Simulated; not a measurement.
## YS under changes of volume

One of the cells (20.653 Å³/atom); the others are scaled copies at fixed shape and fractional positions:

```
Y S
1.0
     0.00000    2.74365    2.74365
     2.74365    0.00000    2.74365
     2.74365    2.74365    0.00000
Y S
1 1
Direct
  0.50000 0.50000 0.50000
  0.00000 0.00000 0.00000
```

```yaml
Program: an electronic-structure code
Functional: PBE
Potentials_or_basis: built-in PAW
Cutoff: "420 eV (not typed: the program's choice for these potentials)"
k_mesh: 8 × 8 × 8
Occupations: fermi-dirac, width 0.05 eV
Spin: no spin polarisation
```

| volume (Å³/atom) | energy over the lowest point (meV/atom) | pressure (GPa) |
| --- | --- | --- |
| 19.414 | 48.67 | 9.7 |
| 19.827 | 27.21 | 7.0 |
| 20.240 | 12.37 | 4.6 |
| 20.653 | ? | ? |
| 21.066 | 0.00 | 0.4 |
| 21.479 | 1.34 | -1.4 |
| 21.892 | 7.02 | -3.0 |

Problem. What does the run at 20.653 Å³/atom give?

Solution. Energy over the lowest point 3.50 meV/atom; pressure 2.4 GPa.

Worked out: A Birch-Murnaghan fit of order 3 (a polynomial in V^(-2/3)) to the other rows has its minimum at 21.15 Å³/atom with B0 = V·E''(V) = 94 GPa and B' = 4.4. It gives 3.50 meV/atom at 20.653 Å³/atom, against the run's 3.50, and -dE/dV = 2.4 GPa, against 2.4.

Energies are extrapolated to zero smearing.

Timing: 7 timed runs behind this (PBE single point; inputs of 2 atoms) needed 0.53 to 0.8 s of wall time each (median 0.56 s), on 2 threads of Arm Neoverse V2. Launch command: `dft run input.yaml --threads 2 --pin off --max-ram 5120MiB --backend cpu --events-out ev --progress --plain --runs-dir out`. The hosts were shared with other jobs. The program was a development build.
